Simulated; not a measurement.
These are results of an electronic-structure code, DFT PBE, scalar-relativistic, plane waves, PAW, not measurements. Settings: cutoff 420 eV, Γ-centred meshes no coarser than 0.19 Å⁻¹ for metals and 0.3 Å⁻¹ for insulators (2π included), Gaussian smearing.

These are static lattice energies at zero pressure. The comparison covers the computed candidates alone. For metals, differences of a few meV/atom aren't resolved. Spin–orbit coupling is left out. No run is spin-polarised.

3 distinct structures were compared, and 2 of them are shown here.

Problem. Order these relaxed structures of Ta3Be2 by energy, lowest first, with the energy over the lowest of them.
A.

```xyz
5
Lattice="4.1264 0.0000 0.0000 -2.0632 3.5736 0.0000 0.0000 0.0000 5.1363" Properties=species:S:1:pos:R:3 pbc="T T T"
Ta    0.0000    0.0000    0.0000
Ta    0.0000    2.3824    3.3580
Ta    2.0632    1.1912    1.7783
Be    0.0000    2.3824    0.8517
Be    2.0632    1.1912    4.2846
```

B.

```xyz
10
Lattice="6.5039 0.0000 0.0000 0.0000 6.5039 0.0000 0.0000 0.0000 3.3576" Properties=species:S:1:pos:R:3 pbc="T T T"
Ta    3.2520    3.2520    0.0000
Ta    0.0000    0.0000    0.0000
Ta    1.1637    4.4157    1.6788
Ta    5.3402    2.0883    1.6788
Ta    2.0883    1.1637    1.6788
Ta    4.4157    5.3402    1.6788
Be    3.9929    0.7409    0.0000
Be    2.5111    5.7630    0.0000
Be    5.7630    3.9929    0.0000
Be    0.7409    2.5111    0.0000
```

Solution. B (0 meV/atom), A (455 meV/atom).

Time and hardware: 5 of the runs behind this (PBE cell relaxation; inputs of 2 to 30 atoms) needed 17 s to 6.6 min of wall time each (median 1.8 min), on 1 to 4 threads of Arm Neoverse V1 or Arm Neoverse V2 (where recorded). Some hosts were shared, and the program was a development build.
